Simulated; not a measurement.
Input and command of a plane-wave DFT calculation:

```yaml
crystal:
  lattice:
    - [1.5942322844, 0.9204304386, 6.0991052434]
    - [-1.5942322844, 0.9204304386, 6.0991052434]
    - [0.0, -1.8408608771, 6.0991052435]
  atoms:
    - { symbol: W, position: [0.0006554627, 0.0006554627, 0.0006554627] }
    - { symbol: S, position: [0.2472223803, 0.2472223803, 0.2472223803] }
    - { symbol: S, position: [0.420822157, 0.420822157, 0.420822157] }
basis:
  ecutwfc: 420
kpoints:
  mp_grid: { grid: [12, 12, 12] }
hamiltonian:
  xc: pbe
  dispersion: d3bj
scf:
  occupations: { method: gaussian, width: 0.02 }
output:
  forces: true
  stress: true
  eigenvalues: true
  write_density: true
  write_potential: true
  elf: true
  volumetric_format: npy
relax:
  adjacent_minimum: "off"
  f_tol: 0.01
  max_steps: 30
  cell: { stress_tol: 0.1, fix: [volume] }
```

```bash
dft run input.yaml --threads 1 --pin off --max-ram 2560MiB --backend cpu --events-out ev --progress --plain --runs-dir out
```

Processor: Intel(R) Xeon(R) Platinum 8375C CPU @ 2.90GHz (Ice Lake), 1 thread, on a host shared with other jobs.

**Question.** Estimate time, memory and problem size.

**Answer.** About 120 s on 1 thread of Intel(R) Xeon(R) Platinum 8375C CPU @ 2.90GHz (Ice Lake), with other jobs on the host, peak memory 0.56 GiB. It solves 17 bands at 189 k points (the mesh reduced by the symmetry that the task leaves, which can be less than the crystal's) with about 1035 plane waves, in 37 SCF iterations over 6 ionic steps.
